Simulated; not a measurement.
# CuO under changes of volume

One of the cells (9.482 Å³/atom); the others are scaled copies at fixed shape and fractional positions:

```
CELL_PARAMETERS angstrom
0.00000 -2.11656 -2.11656
-2.11656 0.00000 -2.11656
2.11656 2.11656 -4.23312
ATOMIC_POSITIONS crystal
Cu 0.50389 0.47699 0.48801
Cu 0.00389 0.97699 0.98801
O 0.74611 0.77301 0.76199
O 0.24611 0.27301 0.26199
```

The cell comes from a database or a generator and needn't be the stable form of this composition.

| Property | Result |
| --- | --- |
| Program | unnamed code |
| Functional | PBE |
| Potentials or basis | all-electron LAPW, scalar-relativistic |
| Cutoff | 447 eV (chosen from the basis error) |
| Basis error allowed | 0.001 eV/atom |
| k mesh | 10 × 10 × 6 |
| Occupations | fermi-dirac, width 0.05 eV |
| Spin | no spin polarisation |

| volume (Å³/atom) | energy over the lowest point (meV/atom) | pressure (GPa) | largest force (eV/Å) |
| --- | --- | --- | --- |
| 8.913 | ? | ? | ? |
| 9.103 | 27.61 | 14.4 | 1.434 |
| 9.292 | 13.45 | 9.8 | 1.312 |
| 9.482 | 4.49 | 5.6 | 1.198 |
| 9.671 | 0.16 | 1.9 | 1.092 |
| 9.861 | 0.00 | -1.4 | 0.993 |
| 10.051 | 3.56 | -4.4 | 0.900 |

Question: What does the run at 8.913 Å³/atom give?

Answer: Energy over the lowest point 47.57 meV/atom; pressure 19.6 GPa; largest force 1.564 eV/Å.

Worked out: A Birch-Murnaghan fit of order 3 (a polynomial in V^(-2/3)) to the other rows has its minimum at 9.77 Å³/atom with B0 = V·E''(V) = 170 GPa and B' = 4.9 at fixed shape and positions, which overstates the stiffness. It gives 47.69 meV/atom at 8.913 Å³/atom, against the run's 47.57, and -dE/dV = 19.6 GPa, against 19.6.

Energies are extrapolated to zero smearing.

Caveats: the run has no spin polarisation; forces of over 1 eV/Å show positions far from the minimum, so gaps and moduli don't describe the material at rest (some runs).

Run times: 7 timed runs behind this (PBE single point; inputs of 4 atoms) needed 3 to 3.2 min of wall time each (median 3 min), on 2 threads of Arm Neoverse V1. Launch command: `dft run input.yaml --threads 2 --pin off --max-ram 6144MiB --backend cpu --events-out ev --progress --plain --runs-dir out`. The hosts were shared, so the times are rough. The program was a development build.
